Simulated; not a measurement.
# ²⁵Mg NMR of the central transition in MgSb₂O₆

Cell: an entry of the Crystallography Open Database (COD), its atoms then relaxed with PBE in this cell.

Space group P4_2/mnm (No. 136); a = 4.6300, c = 9.2100 Å.

| site | Wyckoff | site symmetry | x | y | z |
| --- | --- | --- | --- | --- | --- |
| Mg | 2a | m.mm | 0.0000 | 0.0000 | 0.0000 |
| Sb | 4e | 2.mm | 0.0000 | 0.0000 | 0.3326 |
| O7 | 4f | m.2m | 0.3069 | 0.3069 | 0.0000 |
| O11 | 8j | ..m | 0.3026 | 0.3026 | 0.3302 |

One atom of each set is listed.

Computed with an electronic-structure code: DFT, PBE, plane waves and PAW, scalar-relativistic, 420 eV cutoff, Γ-centred 5×5×3 k-points, Fermi–Dirac smearing 0.02 eV.

²⁵Mg has I = 5/2 and Q = 199.4 mb (Pyykkö 2018); at 14.1 T its Larmor frequency is ν₀ = 36.8 MHz. Only the quadrupole interaction is simulated: positions count from each site's isotropic chemical shift, and J coupling is left out, as are shift anisotropy and dipolar coupling, which fast spinning averages.

Simulated pattern of one Mg site (fast magic-angle spinning, Gaussian broadening 0.2 kHz):

```
offset (kHz)  height
      -5.183       0
      -5.027       2
      -4.870       5
      -4.714       6
      -4.558       6
      -4.401       6
      -4.245       6
      -4.089       6
      -3.932       7
      -3.776       7
      -3.620       7
      -3.463       7
      -3.307      17
      -3.151      57
      -2.994      81
      -2.838      63
      -2.682      50
      -2.525      45
      -2.369      43
      -2.212      42
      -2.056      41
      -1.900      41
      -1.743      42
      -1.587      44
      -1.431      47
      -1.274      52
      -1.118      61
      -0.962      82
      -0.805     100
      -0.649      60
      -0.493      10
      -0.336       0
```

Q: Which |C_Q| and η does the pattern imply?

A: The pattern spans 4.37 kHz before broadening and its centre of gravity is at -1.99 kHz, which fixes P_Q; the places of the horns and steps fix η. That gives P_Q = 3.49 MHz, |C_Q| = 3.49 MHz and η = 0.08. The sign of C_Q can't be read from the pattern.

At this cell the PBE pressure is 12 GPa, so with PBE the cell would grow if it were relaxed. The entry's cell may itself be off.

The relaxation (4 steps) took 40 s of wall time (39 s of CPU time) and 0.69 GiB at its peak, on 1 thread of Intel Xeon 6975P-C (Granite Rapids) (x86_64; 36 cores open to the job, memory cap 2.5 GiB, no GPU), a shared host with a load of 0.5 a core.
